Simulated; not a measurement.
Input of a run:

The input input.yaml:

```yaml
crystal:
  lattice:
    - [3.811, 0.0, 0.0]
    - [-1.9055, 3.3004228138, 0.0]
    - [0.0, 0.0, 6.234]
  atoms:
    - { symbol: Zn, position: [0.6666666667, 0.3333333333, 0.5] }
    - { symbol: Zn, position: [0.3333333333, 0.6666666667, 0.0] }
    - { symbol: S, position: [0.6666666667, 0.3333333333, 0.885] }
    - { symbol: S, position: [0.3333333333, 0.6666666667, 0.385] }
kpoints:
  mp_grid: { grid: [8, 8, 5] }
  band_path:
    path:
      - [0.0, 0.0, 0.0]
      - [0.5, 0.0, 0.0]
      - [0.3333333333, 0.3333333333, 0.0]
      - [0.0, 0.0, 0.0]
      - [0.0, 0.0, 0.5]
      - [0.5, 0.0, 0.5]
      - [0.3333333333, 0.3333333333, 0.5]
      - [0.0, 0.0, 0.5]
    npoints: 6
scf:
  occupations: { method: fermi_dirac, width: 0.05 }
hamiltonian:
  xc: r2scan
  pseudopotentials: { kind: all_electron, lapw: { basis_error: 0.002 } }
output:
  forces: true
  stress: true
  eigenvalues: true
```

Potentials or basis: all-electron LAPW, scalar-relativistic.

Run with:

```sh
$ dft run input.yaml --threads 2 --pin off --max-ram 6144MiB --backend cpu --events-out ev --progress --plain --runs-dir out
```

(1) Predict the band gap on the k mesh.

(2) Estimate the pressure.

(3) Estimate the band gap along the path.

(4) Predict the largest force.

Answers

(1) 2.83 eV, direct.

(2) 0.2 GPa.

(3) 2.82 eV, direct.

(4) 0.318 eV/Å.

**Experimental background.**

From a printed reference work, monograph, for a bulk crystal of ZnS at 4 K: band gap 3.911 eV (direct).

Measured gap of ZnS: 3.911 eV (direct; 4 K; a printed reference work, monograph). This calculation gives 2.82 eV (-1.09 eV). The value is that of r2SCAN, without temperature or zero-point motion.

Timing: the r2SCAN band structure behind this (4 atoms in its input) took 33 s of wall time on 2 threads of Arm Neoverse V2, with a peak memory of 0.47 GiB. The host was shared, and the program was a development build.
